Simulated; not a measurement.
A relaxation computed with an electronic-structure code, from input to last step.

```yaml
crystal:
  lattice:
    - [6.4362373997, 0.0, 0.0]
    - [-3.2181186998, 5.5739450929, 0.0]
    - [0.0, 0.0, 3.789405912]
  atoms:
    - { symbol: Hf, position: [0.0, 0.5841180749, 0.5] }
    - { symbol: Hf, position: [0.4158819251, 0.4158819251, 0.5] }
    - { symbol: Hf, position: [0.5841180749, 0.0, 0.5] }
    - { symbol: P, position: [0.6666666667, 0.3333333333, 0.0] }
    - { symbol: P, position: [0.3333333333, 0.6666666667, 0.0] }
    - { symbol: P, position: [0.0, 0.0, 0.5] }
    - { symbol: Ru, position: [0.245908777, 0.0, 0.0] }
    - { symbol: Ru, position: [0.754091223, 0.754091223, 0.0] }
    - { symbol: Ru, position: [0.0, 0.245908777, 0.0] }
basis:
  ecutwfc: 420
kpoints:
  mp_grid: { grid: [6, 6, 10] }
hamiltonian:
  xc: pbe
  dispersion: d3bj
scf:
  occupations: { method: gaussian, width: 0.1 }
output:
  forces: true
  stress: true
  eigenvalues: true
relax:
  adjacent_minimum: "off"
  f_tol: 0.005
  max_steps: 50
  cell: { stress_tol: 0.05 }
```

```bash
dft run input.yaml --threads 2 --pin off --max-ram 5120MiB --backend cpu --events-out ev --progress --plain --runs-dir out
```

Computed with an electronic-structure code, DFT PBE+D3(BJ), scalar-relativistic, plane waves, PAW.

Of 6 frames 6 are shown, positions in Å and forces in eV/Å; the SCF threshold varies from step to step. Steps run on the plane waves of an earlier cell, with a Pulay correction in the pressure. The basis is chosen afresh for the last frame, the zero of the energies, and at times for earlier ones too; energy and pressure step there, also at an unchanged geometry.

```xyz
9
Lattice="6.4362 0.0000 0.0000 -3.2181 5.5739 0.0000 0.0000 0.0000 3.7894" Properties=species:S:1:pos:R:3:forces:R:3 pbc="T T T" step=1 free_energy_over_end_meV_per_atom=8.53 pressure_GPa=-6.27
Hf   -1.8798    3.2558    1.8947    0.0015   -0.0026    0.0000
Hf    1.3384    2.3181    1.8947    0.0015    0.0026    0.0000
Hf    3.7595    0.0000    1.8947   -0.0029    0.0000    0.0000
P     3.2181    1.8580    0.0000    0.0000    0.0000    0.0000
P     0.0000    3.7160    0.0000    0.0000    0.0000    0.0000
P     0.0000    0.0000    1.8947    0.0000    0.0000    0.0000
Ru    1.5827    0.0000    0.0000   -0.0017    0.0000    0.0000
Ru    2.4268    4.2033    0.0000    0.0008    0.0015    0.0000
Ru   -0.7914    1.3707    0.0000    0.0008   -0.0015    0.0000
9
Lattice="6.3339 0.0000 0.0000 -3.1669 5.4853 0.0000 0.0000 0.0000 3.7121" Properties=species:S:1:pos:R:3:forces:R:3 pbc="T T T" step=2 free_energy_over_end_meV_per_atom=6.29 pressure_GPa=5.95
Hf   -1.8489    3.2024    1.8561   -0.0079    0.0137    0.0000
Hf    1.3180    2.2829    1.8561   -0.0079   -0.0137    0.0000
Hf    3.6978    0.0000    1.8561    0.0158    0.0000    0.0000
P     3.1669    1.8284    0.0000    0.0000    0.0000    0.0000
P     0.0000    3.6569    0.0000    0.0000    0.0000    0.0000
P     0.0000    0.0000    1.8561    0.0000    0.0000    0.0000
Ru    1.5640    0.0000    0.0000   -0.1452    0.0000    0.0000
Ru    2.3849    4.1308    0.0000    0.0726    0.1257    0.0000
Ru   -0.7820    1.3544    0.0000    0.0726   -0.1257    0.0000
9
Lattice="6.3747 0.0000 0.0000 -3.1873 5.5206 0.0000 0.0000 0.0000 3.7582" Properties=species:S:1:pos:R:3:forces:R:3 pbc="T T T" step=3 free_energy_over_end_meV_per_atom=-0.08 pressure_GPa=-0.22
Hf   -1.8601    3.2218    1.8791   -0.0022    0.0038    0.0000
Hf    1.3272    2.2988    1.8791   -0.0022   -0.0038    0.0000
Hf    3.7202    0.0000    1.8791    0.0044    0.0000    0.0000
P     3.1873    1.8402    0.0000    0.0000    0.0000    0.0000
P     0.0000    3.6804    0.0000    0.0000    0.0000    0.0000
P     0.0000    0.0000    1.8791    0.0000    0.0000    0.0000
Ru    1.5661    0.0000    0.0000    0.0768    0.0000    0.0000
Ru    2.4043    4.1643    0.0000   -0.0384   -0.0665    0.0000
Ru   -0.7831    1.3563    0.0000   -0.0384    0.0665    0.0000
9
Lattice="6.3821 0.0000 0.0000 -3.1911 5.5271 0.0000 0.0000 0.0000 3.7478" Properties=species:S:1:pos:R:3:forces:R:3 pbc="T T T" step=4 free_energy_over_end_meV_per_atom=-0.09 pressure_GPa=-0.16
Hf   -1.8641    3.2287    1.8739    0.0051   -0.0088    0.0000
Hf    1.3270    2.2984    1.8739    0.0051    0.0088    0.0000
Hf    3.7282    0.0000    1.8739   -0.0102    0.0000    0.0000
P     3.1911    1.8424    0.0000    0.0000    0.0000    0.0000
P     0.0000    3.6847    0.0000    0.0000    0.0000    0.0000
P     0.0000    0.0000    1.8739    0.0000    0.0000    0.0000
Ru    1.5729    0.0000    0.0000   -0.0719    0.0000    0.0000
Ru    2.4046    4.1649    0.0000    0.0360    0.0623    0.0000
Ru   -0.7864    1.3621    0.0000    0.0360   -0.0623    0.0000
9
Lattice="6.3770 0.0000 0.0000 -3.1885 5.5226 0.0000 0.0000 0.0000 3.7516" Properties=species:S:1:pos:R:3:forces:R:3 pbc="T T T" step=5 free_energy_over_end_meV_per_atom=-0.16 pressure_GPa=0.00
Hf   -1.8616    3.2243    1.8758   -0.0002    0.0004    0.0000
Hf    1.3269    2.2983    1.8758   -0.0002   -0.0004    0.0000
Hf    3.7231    0.0000    1.8758    0.0004    0.0000    0.0000
P     3.1885    1.8409    0.0000    0.0000    0.0000    0.0000
P     0.0000    3.6818    0.0000    0.0000    0.0000    0.0000
P     0.0000    0.0000    1.8758    0.0000    0.0000    0.0000
Ru    1.5693    0.0000    0.0000   -0.0012    0.0000    0.0000
Ru    2.4039    4.1636    0.0000    0.0006    0.0010    0.0000
Ru   -0.7846    1.3590    0.0000    0.0006   -0.0010    0.0000
9
Lattice="6.3770 0.0000 0.0000 -3.1885 5.5226 0.0000 0.0000 0.0000 3.7516" Properties=species:S:1:pos:R:3:forces:R:3 pbc="T T T" step=6 free_energy_over_end_meV_per_atom=0.00 pressure_GPa=0.00
Hf   -1.8616    3.2243    1.8758   -0.0003    0.0005    0.0000
Hf    1.3269    2.2983    1.8758   -0.0003   -0.0005    0.0000
Hf    3.7231    0.0000    1.8758    0.0006    0.0000    0.0000
P     3.1885    1.8409    0.0000    0.0000    0.0000    0.0000
P     0.0000    3.6818    0.0000    0.0000    0.0000    0.0000
P     0.0000    0.0000    1.8758    0.0000    0.0000    0.0000
Ru    1.5693    0.0000    0.0000   -0.0012    0.0000    0.0000
Ru    2.4039    4.1636    0.0000    0.0006    0.0011    0.0000
Ru   -0.7846    1.3590    0.0000    0.0006   -0.0011    0.0000
```

The run took 3.1 min on 2 threads of Arm Neoverse V1, on a shared host, peak memory 0.68 GiB.

Spin–orbit coupling is left out, which can shift energies with elements as heavy as these.